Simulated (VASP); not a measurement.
# Al₂Au: a run that fails (band structure)

Al₂Au, Fm-3m (no. 225), 3 atoms in the cell. PBEsol, spin-orbit coupling; PAW potentials Au, Al (PBE set).

INCAR:
```
ALGO = Normal ; EDIFF = 1E-6
ENCUT = 280 ; GGA = PS
GGA_COMPAT = False ; ISMEAR = -1
KPAR = 2 ; LASPH = True
LCHARG = False ; LMAXMIX = 4
LORBIT = 11 ; LREAL = False
LSORBIT = True ; LWAVE = False
MAGMOM = 0 0 0 0 0 0 0 0 0 ; NBANDS = 49
NELM = 86 ; PREC = Accurate
SIGMA = 0.03
```

KPOINTS:
```
Automatic mesh
0
Gamma
  9 9 9
  0 0 0
```

KPOINTS_OPT:
```
path GXWKGLUWLK,UX
12
line-mode
reciprocal
 0.0000000000  0.0000000000  0.0000000000  G
 0.5000000000  0.0000000000  0.5000000000  X

 0.5000000000  0.0000000000  0.5000000000  X
 0.5000000000  0.2500000000  0.7500000000  W

 0.5000000000  0.2500000000  0.7500000000  W
 0.3750000000  0.3750000000  0.7500000000  K

 0.3750000000  0.3750000000  0.7500000000  K
 0.0000000000  0.0000000000  0.0000000000  G

 0.0000000000  0.0000000000  0.0000000000  G
 0.5000000000  0.5000000000  0.5000000000  L

 0.5000000000  0.5000000000  0.5000000000  L
 0.6250000000  0.2500000000  0.6250000000  U

 0.6250000000  0.2500000000  0.6250000000  U
 0.5000000000  0.2500000000  0.7500000000  W

 0.5000000000  0.2500000000  0.7500000000  W
 0.5000000000  0.5000000000  0.5000000000  L

 0.5000000000  0.5000000000  0.5000000000  L
 0.3750000000  0.3750000000  0.7500000000  K

 0.6250000000  0.2500000000  0.6250000000  U
 0.5000000000  0.0000000000  0.5000000000  X
```

POSCAR:
```
Al2Au
1.0
    0.0000000000      3.0000000000      3.0000000000
    3.0000000000      0.0000000000      3.0000000000
    3.0000000000      3.0000000000      0.0000000000
Au Al
1 2
Direct
    0.0000000000      0.0000000000      0.0000000000
    0.7500000000      0.7500000000      0.7500000000
    0.2500000000      0.2500000000      0.2500000000
```

Commands:
```
cat potpaw_PBE.64/Au/POTCAR potpaw_PBE.64/Al/POTCAR > POTCAR
mpirun -np 2 vasp_std > vasp.out
```

VASP's last message:
```
ERROR: Noncollinear calculations require that VASP is compiled without the flag -DNGXhalf and-DNGZhalf. You probably tried to run a noncollinear calculation (LNONCOLLINEAR=T) with the executable vasp_std. Use vasp_ncl instead!
```

## What went wrong?

Cause: spin-orbit coupling in the collinear program. Spin-orbit coupling mixes the two spins, which only vasp_ncl can describe.

Changes that mend it:
```
- vasp_std
+ vasp_ncl
```

The faulty run was also given a lower NELM, to keep it short.
